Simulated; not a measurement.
# NaTi₂P₃O₁₂ — ²³Na nuclear quadrupole resonance

Cell: a computed structure from the Materials Project (it need not be an observed phase).

Space group R-3c:H (No. 167); a = 8.6168, c = 22.0215 Å, γ = 120.00°.

```
site  Wyckoff  site symmetry       x       y       z
  Na       6b            -3.  0.0000  0.0000  0.5000
  Ti      12c             3.  0.0000  0.0000  0.8554
   P      18e             .2  0.3333  0.9539  0.9167
 O13      36f              1  0.1922  0.1648  0.0878
 O25      36f              1  0.8416  0.5290  0.0261
```

One atom of each set is listed; the run and its k-mesh use a cell of 36 atoms with edges of 8.87, 8.87, 8.87 Å.

All values are calculated (DFT, r2SCAN, plane waves and PAW, scalar-relativistic, 500 eV cutoff, Γ-centred 3×3×3 k-points, Fermi–Dirac smearing 0.02 eV), not measured.

²³Na: I = 3/2, Q = 104.0 mb (year-2017 value). Static lattice, zero field.

(1) Predict the zero-field ²³Na lines of each site.

## Answers

(1) For I = 3/2 there is one line, ν = (|C_Q|/2)(1 + η²/3)^½.

| site | atoms | V_zz (10²¹ V/m²) | C_Q (MHz) | η | line frequencies (MHz) |
| --- | --- | --- | --- | --- | --- |
| Na | 2 | -1.01 | -2.53 | 0.00 | 1.27 |

An axis of threefold or higher order runs through Na, so V_zz lies along it and η is zero.

At this cell the principal stresses reach 5 GPa in size with r2SCAN, which can matter for small gradients. The largest force is 0.3 eV/Å, so the atoms aren't at the calculated equilibrium and relaxing them would move these values.

Timing: the run behind this (36 atoms in its input) needed 2 min (wall time) on one thread of Arm Neoverse V2. Command: `dft run input.yaml --threads 1 --pin off --max-ram 2560MiB --backend cpu --events-out ev --progress --plain --runs-dir out`. The host was shared, so the time is rough. The program was a development build.
